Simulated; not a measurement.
TiPd2 under changes of volume

One of the cells (15.687 Å³/atom); the others are scaled copies at fixed shape and fractional positions:

```
Pd Ti
1.0
    -1.63740    1.63740    4.38823
     1.63740   -1.63740    4.38823
     1.63740    1.63740   -4.38823
Pd Ti
2 1
Direct
  0.34314 0.34314 0.00000
  0.65687 0.65687 0.00000
  0.00000 0.00000 0.00000
```

The cell comes from a database or a generator and needn't be the stable form of this composition.

| Property | Result |
| --- | --- |
| Program | unnamed code |
| Functional | r2SCAN |
| Potentials or basis | all-electron LAPW, scalar-relativistic |
| Cutoff | 247 eV (chosen from the basis error) |
| Basis error allowed | 0.002 eV/atom |
| k mesh | 11 × 11 × 11 |
| Occupations | fermi-dirac, width 0.05 eV |
| Spin | no spin polarisation |

```csv
volume (Å³/atom),energy over the lowest point (meV/atom),pressure (GPa),largest force (eV/Å)
14.746,8.36,6.3,0.123
15.059,0.34,2.1,0.057
15.373,0.00,-1.6,0.006
15.687,6.52,-4.9,0.065
16.001,19.07,-7.8,0.120
16.314,?,?,?
16.628,59.71,-12.7,0.222
```

What does the run at 16.314 Å³/atom give?

Energy over the lowest point 37.01 meV/atom; pressure -10.4 GPa; largest force 0.173 eV/Å.

Worked out: A Birch-Murnaghan fit of order 3 (a polynomial in V^(-2/3)) to the other rows has its minimum at 15.23 Å³/atom with B0 = V·E''(V) = 179 GPa and B' = 4.8 at fixed shape and positions, which overstates the stiffness. It gives 36.98 meV/atom at 16.314 Å³/atom, against the run's 37.01, and -dE/dV = -10.4 GPa, against -10.4.

Energies are extrapolated to zero smearing.

The runs don't all hold the same shells in valence.

Run times: 7 timed runs behind this (r2SCAN single point; inputs of 3 atoms) needed 36 to 50 s of wall time each (median 48 s), on 2 threads of Arm Neoverse V1. Launch command: `dft run input.yaml --threads 2 --pin off --max-ram 8192MiB --backend cpu --events-out ev --progress --plain --runs-dir out`. The hosts were shared, and the program was a development build.
